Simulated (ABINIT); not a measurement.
Input of an ABINIT 10.8.3 (patched build) run:

File run.abi:

```
# Datasets: ground state, then fixed potential
ndtset 2

# Pseudopotentials
pp_dirpath "./"
pseudos "Sn.GGA_PBE-JTH.xml, S.GGA_PBE-JTH.xml"

# Structure
acell 6.8767133675 6.8767133676 11.0889128993
rprim
     1.0000000000     0.0000000000     0.0000000000
    -0.5000000000     0.8660254038     0.0000000000
     0.0000000000     0.0000000000     1.0000000000
ntypat 2
znucl 50 16
natom 3
typat 1 2 2
xred
     0.0000000000     0.0000000000     0.0000000000
     0.6666666667     0.3333333333     0.7500000000
     0.3333333333     0.6666666667     0.2500000000

# Plane-wave basis
ecut 544.227725 eV
pawecutdg 40.0

# Exchange and correlation
ixc 23

# Bands and occupations
occopt 3
tsmear 0.00183747

# SCF cycle
nstep 100

# Output
iomode 3
prtwf 0
prteig 0
prtebands 0
prtden1 1
prtvha1 1
prtvclmb1 1
prtpot1 1

# Dataset 1
kptopt1 1
ngkpt1 8 8 5
nshiftk1 1
shiftk1 0.0 0.0 0.0
nband1 17
tolvrs1 1.0e-9

# Dataset 2: bands along G-M-K-G-A-L-H-A
iscf2 -2
getden2 1
nband2 21
nbdbuf2 2
tolwfr2 1.0e-12
kptopt2 -7
ndivsm2 6
prteig2 1
prtvol2 -3
kptbounds2
     0.0000000000     0.0000000000     0.0000000000
     0.5000000000     0.0000000000     0.0000000000
     0.3333333333     0.3333333333     0.0000000000
     0.0000000000     0.0000000000     0.0000000000
     0.0000000000     0.0000000000     0.5000000000
     0.5000000000     0.0000000000     0.5000000000
     0.3333333333     0.3333333333     0.5000000000
     0.0000000000     0.0000000000     0.5000000000
```

Potentials or basis: JTH PAW PBE v2.0.

Command:

```bash
$ abinit run.abi > log 2>&1
```

Question: Estimate the band gap on the k mesh.

Answer: 1.37 eV, indirect (least direct gap 1.85 eV).

Question: Predict the largest force.

Answer: 0.131 eV/Å.

Forces on the atoms (eV/Å):
```
Sn   0.000  0.000  0.000
S    0.000  0.000 -0.131
S    0.000  0.000  0.131
```

Caveat: the PAW data sets were made with another functional, which shifts forces and pressure a little; spin-orbit coupling is left out, which moves the levels of the heavy elements; an odd mesh through Γ misses points on the zone boundary, where band edges often lie.

Timing: the WC band structure behind this (3 atoms in its input) needed 1.7 min of wall time on one thread of Arm Neoverse V2. The host was shared with other jobs.
